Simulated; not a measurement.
Band alignment of van der Waals layers

Plane-wave DFT, PBE (D3 dispersion in the geometry where needed), scalar-relativistic PAW potentials, cutoff 420 eV, no spin-orbit coupling; no spin polarisation. Each layer was relaxed alone in vacuum; layers built from a prototype may never have been made or may have a lower form. Levels count down from the vacuum level.

```tsv
layer	valence top (eV)	conduction bottom (eV)
GaSe (P-6m2 as a slab)	5.83	3.78
SnO (P4/nmm as a slab)	5.40	2.36
HfS₂ (P-3m1 as a slab, built from a prototype)	6.34	5.13
P (Pmna as a slab)	4.92	4.19
```

Q: Line the vacuum levels up. What type is each pair, where do electrons and holes collect, and what gap is left across the pair?

A:
```csv
pair,type,electrons,holes,highest valence top to lowest conduction bottom (eV)
GaSe / SnO,"II (staggered), close call",GaSe,SnO,1.62
GaSe / HfS₂,II (staggered),HfS₂,GaSe,0.70
GaSe / P,I (straddling),P,P,0.73
SnO / HfS₂,II (staggered),HfS₂,SnO,0.27
SnO / P,I (straddling),P,P,0.73
HfS₂ / P,III (broken),HfS₂,P,-0.21
```

Electrons fall to the conduction band that lies deepest under vacuum, holes rise to the shallowest valence band. Type II parts the carriers (detectors, tunnel transistors once the gap left is small), type I gathers them (emitters), and in type III charge moves over until a dipole builds up, so the rule fails there. It holds best for weak coupling; no stack was computed, and quasiparticle corrections widen the gap of a free layer by about 1 eV or more. That can turn type III into II. A close call has an offset or a gap across the pair under 0.1 eV in size, or puts a carrier in the layer whose edges move out most (as a rule the one with the wider gap) by a margin that the corrections can undo; such pairs can change type.

Spin-orbit coupling, left out, can lift the valence top by a tenth of an eV or more in selenides, tellurides and layers of other heavy elements.

Cost: about 6.5 core-minutes for the runs cited, on Intel Xeon 6975P-C (Granite Rapids), AMD EPYC 7R43 (Zen 3), Intel Xeon Processor @ 2.70GHz (shared hosts).